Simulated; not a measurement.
## TaCuN$_{2}$, a database entry at a rescaled volume

```
CELL_PARAMETERS angstrom
3.17887 0.00000 0.00000
-1.58943 2.75299 0.00000
0.00000 -1.83532 5.89213
ATOMIC_POSITIONS crystal
Ta 0.50000 0.00000 0.50000
Cu 0.00000 0.00000 0.00000
N 0.11900 0.23800 0.35700
N 0.88100 0.76200 0.64300
```

Level: PBE, spin-orbit coupling; 420 eV; 7×7×7 Γ-centred mesh; fermi-dirac occupations (width 0.1 eV); the program, fixed geometry.

The state carries no moments; the state need not be the lowest.

Q: Is there a gap, and of what kind?

A: The gap is 0.94 eV, indirect (the least direct gap found is 1.43 eV).

Q: Is the cell too large or too small?

A: The pressure is 13.3 GPa (compression positive), so with the atoms held at these fractions the cell would first expand; the forces are large, so a full relaxation may end otherwise. The principal stresses 1.9, 19.0, 19.0 GPa differ, so its shape would change too.

Q: Which element gives electrons and which takes them?

A: Bader charges in e: Ta +2.63, Cu +0.44, N -1.54. In the mean Ta gives up most and N takes most.

Q: Where is the largest force?

A: The largest is on N3 (and as large on other atoms): 5.69 eV/Å, components (0.00, 0.00, -5.69). It makes 115° with the line to a nearest neighbour, Ta1 at 2.02 Å.

Origin: a database entry at a rescaled volume. Caveats: forces this large suggest misplaced atoms in the database entry; atoms or cell far from equilibrium; the SCF threshold is loose for a stress.

The run behind this (4 atoms in its input) took 3.4 min of wall time on 2 threads (processor not recorded). The program was a development build.
